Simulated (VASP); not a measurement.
Runs of VASP 6.6.1 on ScF3. The structure is cubic, space group Pm-3m (No. 221). Conventional cell: a = 4.012 Å, b = 4.012 Å, c = 4.012 Å, α = 90.00°, β = 90.00°, γ = 90.00°. Sc (site symmetry m-3m) has 6 F at 2.01 Å as nearest neighbours. F (site symmetry 4/mmm) has 2 Sc at 2.01 Å as nearest neighbours. 

```csv
level,gap on the mesh (eV),pressure (GPa),relaxed volume (Å³/atom)
revPBE+D4,6.17,0.0,(c)
PBEsol+D4,6.28,-0.1,16.22
PBEsol+rVV10,6.27,0.0,16.26
revPBE+D3,(b),0.0,16.96
RPBE+D4,6.15,0.0,16.96
RPBE+D3(BJ),6.23,0.0,16.72
revPBE+D3(BJ),6.15,0.0,16.90
RPBE+D3,(a),0.0,17.09
```

Alike in all rows: task relaxation of cell and atoms; potentials or basis VASP PAW PBE potentials, release 64 (Sc_sv, F); no spin polarisation; cell relaxed; k mesh 7 × 7 × 7; cutoff (eV) 600; smearing fermi-dirac 0.05 eV.

Question: Fill in the values left out.

Answer: (a) 6.11; (b) 6.13; (c) 16.86.

Caveats: the PAW data sets were made with another functional, which shifts forces and pressure a little; an odd mesh through Γ misses points on the zone boundary, where band edges often lie.

Runs at the PBE level aren't shown here.

Time and hardware: 8 timed runs behind this (inputs of 4 atoms) took 45 s to 2.7 min of wall time each (median 50 s), on one MPI rank of Intel Xeon Platinum 8488C (Sapphire Rapids). Among them: RPBE+D3 cell relaxation, 45 s; revPBE+D4 cell relaxation, 63 s. This isn't a like-for-like benchmark. The hosts were shared with other jobs.
